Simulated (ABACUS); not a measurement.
The system is LiF (Griceite).

```
F Li
1.0
     0.00000    2.01400    2.01400
     2.01400    0.00000    2.01400
     2.01400    2.01400    0.00000
F Li
1 1
Direct
  0.50000 0.50000 0.50000
  0.00000 0.00000 0.00000
```

Base run:

| Property | Result |
| --- | --- |
| Program | ABACUS 3.10.1 |
| Functional | SCAN |
| Potentials or basis | SG15 ONCV 1.2 PBE |
| Cutoff | 1320 eV |
| Density cutoff | 5279 eV |
| Basis | plane waves |
| k mesh | 7 × 7 × 7 |
| Occupations | fermi-dirac, width 0.05 eV |
| Spin | no spin polarisation |

Its results: band gap on the k mesh 10.03 eV, direct; pressure -3.9 GPa.

**Question.** The run is repeated on the same cell with these changes: functional from SCAN to TASK. What comes out?

**Answer.** Band gap on the k mesh 15.07 eV, direct; pressure -88.8 GPa.

Caveats: the potentials were made for another functional, which shifts forces and pressure; the pressure on the cell as given is tens of GPa (some runs).

Wall time of the runs with 2 atoms in the input: SCAN band structure, 12 s on 4 MPI ranks of AMD EPYC 7R13 (Zen 3); TASK band structure, 30 s on 4 MPI ranks of Intel Xeon Platinum 8488C (Sapphire Rapids). This isn't a like-for-like benchmark. The hosts were shared with other jobs.
